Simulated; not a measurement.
Tetragonal deformation path in Si

Method: DFT PBE+D3(BJ), scalar-relativistic, plane waves, PAW. Settings: plane waves to 420 eV, k-mesh 30×30×30 (Γ-centred), Gaussian smearing 0.15 eV. No spin polarisation. Energies are free energies at this smearing, counted from the undisturbed cell; pressure is positive in compression.

Reference structure (relaxed at this level; with this scan's settings it stands at -0.6 GPa; this fcc form isn't the usual structure):

```yaml
crystal:
  lattice:
    - [0.00000, 1.90052, 1.90052]
    - [1.90052, 0.00000, 1.90052]
    - [1.90052, 1.90052, 0.00000]
  atoms:
    - { symbol: Si, position: [0.00000, 0.00000, 0.00000] }
```

At fixed volume and fractional coordinates, lengths along (0.000, 0.000, 1.000) are scaled against those across it; ρ is that ratio over its starting value. The cell is metallic on the mesh throughout. At ρ = 0.707 the cell becomes cubic (Im-3m), and there the slope of the energy vanishes by symmetry.

| ρ | ΔE (meV/atom) | pressure (GPa) |
| --- | --- | --- |
| 0.650 | -23.6 | 0.8 |
| 0.707 | -5.6 | 1.4 |
| 0.780 | -15.6 | 0.7 |
| 0.850 | ? | ? |
| 0.920 | -2.3 | -0.4 |
| 0.960 | -0.6 | -0.5 |
| 1.000 | 0.0 | -0.6 |
| 1.050 | ? | ? |
| 1.100 | ? | ? |
| 1.200 | -2.5 | 1.2 |
| 1.300 | 9.7 | 3.7 |
| 1.414 | 48.1 | 7.9 |
| 1.500 | ? | ? |

**Question.** Give the withheld values.

**Answer.** ΔE (meV/atom) at ρ = 0.850: -9.7; pressure (GPa) at ρ = 0.850: 0.1; ΔE (meV/atom) at ρ = 1.050: -1.1; pressure (GPa) at ρ = 1.050: -0.4; ΔE (meV/atom) at ρ = 1.100: -2.8; pressure (GPa) at ρ = 1.100: -0.2; ΔE (meV/atom) at ρ = 1.500: 103.0; pressure (GPa) at ρ = 1.500: 12.4.

Cost: 13 runs of about 2.1 core-minutes in all, on Arm Neoverse V2 (shared hosts).